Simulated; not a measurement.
**ZrH on a mismatched substrate**

Computed with DFT r2SCAN, scalar-relativistic, plane waves, PAW. (500 eV cutoff, 16×16×10 k-mesh, Gaussian smearing of 0.10 eV, no spin polarisation)

Reference structure (relaxed):

```yaml
crystal:
  lattice:
    - [3.24298, 0.00000, 0.00000]
    - [0.00000, 3.24298, 0.00000]
    - [0.00000, 0.00000, 4.98249]
  atoms:
    - { symbol: Zr, position: [0.00000, 0.50000, 0.00000] }
    - { symbol: Zr, position: [0.50000, 0.00000, 0.50000] }
    - { symbol: H, position: [0.00000, 0.00000, 0.75000] }
    - { symbol: H, position: [0.00000, 0.00000, 0.25000] }
```

The a-b plane is strained alike in both directions, as on a substrate, while c and the atoms relax within the symmetry that the strain leaves. Stress is positive in compression; energies are free energies at the smearing used, per atom. In a metal the modulus and the response of c depend on the k mesh and the smearing, and in simple metals such as Al they can be off by tens of per cent.

| strain (%) | c (Å) | σ in plane (GPa) | ΔE (meV/atom) |
| --- | --- | --- | --- |
| -3.0 | 5.1231 | 5.49 | 12.86 |
| -2.0 | 5.0777 | 3.51 | 5.53 |
| -1.0 | 5.0321 | 1.65 | 1.34 |
| +0.0 | 4.9825 | 0.05 | 0.00 |
| +1.0 | 4.9305 | -1.33 | 1.08 |
| +2.0 | 4.8758 | -2.56 | 4.26 |
| +3.0 | 4.8206 | -3.72 | 9.38 |

Q: Get the biaxial modulus twice, from the stresses and from the energies of the innermost pair.

A: From stress: M = −Δσ/Δε = (1.65 − (-1.33)) / 0.020 = 149 GPa. Two in-plane directions each store σε/2, so the energy density is Mε²: M = (mean ΔE)/(V ε²) = 1.21 meV / (13.100 Å³ × 0.010²) × 0.16022 GPa Å³/meV = 148 GPa. The two agree.

Q: How well does Mε², with M from the stresses, predict the outermost points?

A: 11.0 meV predicted against 12.9 computed at -3.0 %; 11.0 meV predicted against 9.4 computed at +3.0 %. Compression costs more than stretching, the usual sign of bonds that stiffen as they shorten.

Q: How does c respond, and up to what thickness can a film with 1 % or 2 % misfit stay coherent on a thick substrate?

A: c answers with ε_c = −1.02 ε. In an isotropic solid that ratio is 2ν/(1 − ν), so ν = r/(2 + r) = 0.34. A film of thickness h stores Mε²h per area, 14.9 mJ/m² per nm at 1 %. The Matthews–Blakeslee balance for pure edge misfit dislocations, h = b/(8πf(1 + ν)) × (ln(h/b) + 1), with b taken as the in-plane vector a = 3.24 Å, solved by iteration, gives 3.2 nm at f = 1 % and 1.0 nm at 2 %. This is an isotropic estimate in which the moduli cancel; the real Burgers vector, glide system, anisotropy and slow kinetics can shift it by a factor of a few, mostly upward.

Wall times with 4 atoms in the input, where recorded: r2SCAN single point, 33 s; r2SCAN cell relaxation (6 runs), 2 to 3.1 min each. They ran on one thread of Arm Neoverse V1. Launch command: `dft run input.yaml --threads 1 --pin off --max-ram 2560MiB --backend cpu --events-out ev --progress --plain --runs-dir out`. Each time covers all that its run computed. The hosts were shared, so the times are rough. The program was a development build.
